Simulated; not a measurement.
## SrHg: do energies and stresses tell the same story?

Method: DFT PBE, scalar-relativistic, plane waves, PAW.

Cutoff 420 eV; k points 10×10×10 on the computed 2-atom cell (Γ-centred); Gaussian smearing, width 0.10 eV; no spin polarisation.

Relaxed cell: Pm-3m, a = 4.016 Å, b = 4.016 Å, c = 4.016 Å, α = 90.00°, β = 90.00°, γ = 90.00°, 2 atoms in the primitive cell. Whether it is the stable form of this composition wasn't checked.

Energies at zero smearing and pressures from the stress tensor, at volumes with shape and atoms relaxed:
| V (Å³/atom) | E − E(first) (meV/atom) | P (GPa) |
| --- | --- | --- |
| 28.497 | 0.00 | 4.81 |
| 29.469 | -24.35 | 3.29 |
| 30.440 | -40.35 | 2.02 |
| 31.412 | -49.27 | 0.94 |
| 32.383 | -52.12 | 0.02 |
| 33.355 | -49.81 | -0.76 |
| 34.326 | -43.10 | -1.41 |
| 35.622 | -28.54 | -2.13 |

Problem. Check P = −dE/dV between neighbouring volumes, and get the bulk modulus from the pressures alone.

Solution. With 1 eV/Å³ = 160.2 GPa:
```
middle V (Å³/atom)  −ΔE/ΔV (GPa) mean P (GPa)
            28.983         4.015         4.049
            29.955         2.639         2.657
            30.926         1.471         1.480
            31.898         0.471         0.481
            32.869        -0.382        -0.367
            33.841        -1.105        -1.085
            34.974        -1.801        -1.771
```

The two differ by 0.03 GPa at most. The mean of two end pressures misses the average over a step by about ΔV² P″/12, up to 0.02 GPa here; with that taken off 0.01 GPa remains. Around V = 32.383 Å³/atom, the two neighbours give B = −V ΔP/ΔV = 32.383 × 1.70 / 1.943 = 28.3 GPa, against B0 = 28.1 GPa from the Birch–Murnaghan fit of the energies.

Spin–orbit coupling is left out, which can shift energies with elements as heavy as these.

Wall times with 2 atoms in the input, where recorded: PBE single point (8 runs), 5.3 to 27 s each on one thread (processor not recorded); PBE cell relaxation, 8.6 s on 2 threads of Arm Neoverse V1. This isn't a like-for-like benchmark. Some hosts were shared with other jobs. The program was a development build.
